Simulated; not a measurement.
SrCu2As2:

```xyz
5
Lattice="-2.0928 2.0928 5.4109 2.0928 -2.0928 5.4109 2.0928 2.0928 -5.4109" Properties=species:S:1:pos:R:3 pbc="T T T"
Sr    0.0000    0.0000    0.0000
As    0.0000    0.0000    4.0070
As    0.0000    0.0000    6.8149
Cu    0.0000    2.0928    2.7055
Cu    2.0928    0.0000    2.7055
```

The cell is a database's computed one.

* Program: an electronic-structure code
* Task: relaxation of cell and atoms
* Functional: PBEsol
* Potentials or basis: built-in PAW
* Cutoff: 420 eV (not typed: the program's choice for these potentials)
* k mesh: 7 × 7 × 7
* Occupations: fermi-dirac, width 0.05 eV
* Spin: no spin polarisation
* Hubbard terms: Cu d U = 2 eV

At the start: volume 18.96 Å³/atom.

Where does the relaxation end?

It ends after 6 steps and the volume is 18.42 Å³/atom (-2.8 %); space group I4/mmm (No. 139, to 0.05 Å).

Step by step:
| step | energy change (eV) | largest force (eV/Å) | volume (Å³) |
| --- | --- | --- | --- |
| 1 | 0.0000 | 0.1348 | 94.79 |
| 2 | -0.0198 | 0.0391 | 91.82 |
| 3 | -0.0204 | 0.0004 | 92.19 |
| 4 | -0.0205 | 0.0066 | 92.16 |
| 5 | -0.0206 | 0.0065 | 92.10 |
| 6 | -0.0199 | 0.0065 | 92.10 |

Final structure:
```
Sr As Cu
1.0
    -2.07813    2.07813    5.33167
     2.07813   -2.07813    5.33167
     2.07813    2.07813   -5.33167
Sr As Cu
1 2 2
Direct
  0.00000 0.00000 0.00000
  0.37309 0.37309 0.00000
  0.62691 0.62691 0.00000
  0.75000 0.25000 0.50000
  0.25000 0.75000 0.50000
```

Caveat: the plane-wave basis is chosen anew once the cell has moved, so the energies of steps on either side of that aren't comparable; U without spin polarisation on a metal has little footing; the PAW data sets come from PBE, with cores solved anew for the run's functional, which leaves a small shift of forces and pressure; the U is typed as a test and isn't derived for this compound.

Run time: the PBEsol+U cell relaxation behind this (5 atoms in its input) took 58 s of wall time on 2 threads of Arm Neoverse V1, with a peak memory of 0.63 GiB. Launch command: `dft run input.yaml --threads 2 --pin off --max-ram 5632MiB --backend cpu --events-out ev --progress --plain --runs-dir out`. The host was shared, and the program was a development build.
